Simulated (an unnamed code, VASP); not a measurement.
# CdO (Monteponite) in VASP and in the unnamed code

```xyz
2
Lattice="0.0000 2.3495 2.3495 2.3495 0.0000 2.3495 2.3495 2.3495 0.0000" Properties=species:S:1:pos:R:3 pbc="T T T"
Cd    0.0000    0.0000    0.0000
O     2.3495    2.3495    2.3495
```

Alike in both runs: task single point; functional PBE; k mesh 10 × 10 × 10; occupations gaussian, width 0.028 eV; no spin polarisation.

|  | VASP | unnamed code |
| --- | --- | --- |
| version | VASP 6.6.1 | unnamed code |
| potentials or method | VASP PAW PBE potentials, release 64 (Cd, O) | unnamed-code PAW |
| plane-wave cutoff (eV) | 520 | 420 |
| valence electrons in the cell | 18 | 26 |

The unnamed code gave:

* gap on the k mesh at the Fermi level (eV): none
* pressure (GPa): 6.1

Problem. Which values does VASP return?

Solution. gap on the k mesh at the Fermi level (eV): none; pressure (GPa): 7.6.

A gap of «none» marks a metal or a gap that the smearing closes. The two sets of potentials don't hold the same shells in valence.

Caveats: this crystal is a semiconductor, whose small gap the functional closes, so the metal is an error of the method; the pressure holds a Pulay correction of +0.5 GPa for the finite cutoff (unnamed code).

Time and hardware:

|  | VASP | unnamed code |
| --- | --- | --- |
| wall time | not given | 0.76 s |
| run on | 1 core | 2 threads |
| processor | Intel Xeon 6975P-C (Granite Rapids) | Arm Neoverse V1 |
| launch command | `mpirun -np 1 vasp_std > vasp.out` | `dft run input.yaml --threads 2 --pin off --max-ram 5632MiB --backend cpu --events-out ev --progress --plain --runs-dir out` |

Each time is that of a single run on a host shared with other jobs, which can slow it. A run may also have computed things that aren't shown. The unnamed code was a development build. These times show the scale of the cost.
